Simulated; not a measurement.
## GaCl$_{3}$, a database entry at a rescaled volume

```
Cl Ga
1.0
     0.00000    6.87557    0.00000
     5.99193   -3.43779    0.00000
    -1.86661    3.43779   -5.74309
Cl Ga
6 2
Direct
  0.73690 0.00000 0.00000
  0.26310 0.00000 0.00000
  0.30765 0.17440 0.55910
  0.69235 0.82560 0.44090
  0.17873 0.55276 0.19530
  0.82127 0.44724 0.80470
  0.34131 0.91264 0.23002
  0.65869 0.08736 0.76998
```

Level: PBE, no spin polarisation; 420 eV; 5×5×5 Γ-centred mesh; fermi-dirac occupations (width 0.1 eV); the program, fixed geometry.

Metal or insulator? Give the gap.

The gap is 4.22 eV, indirect (the least direct gap found is 4.24 eV).

Is it stable against the elements?

-1.14 eV an atom against the elements' usual phases (free molecules for gases, crystals otherwise, with no correction for O₂ or N₂), so it is bound against them; other compounds may still compete. Relaxing would lower it.

Where is the largest force?

The largest is on Cl3 (and as large on other atoms): 0.41 eV/Å, components (0.21, 0.00, -0.35). It makes 176° with the line to a nearest neighbour, Ga7 at 2.12 Å, pointing away from it.

Which orbitals make up the band edges?

Within 0.7 eV of the edges, the states project mainly on Cl p (98 %) below the gap and on Ga s (48 %) and Cl p (40 %) above it.

Origin: a database entry at a rescaled volume.

The run behind this (8 atoms in its input) took 90 s (wall time) on one thread (processor not recorded). The program was a development build.
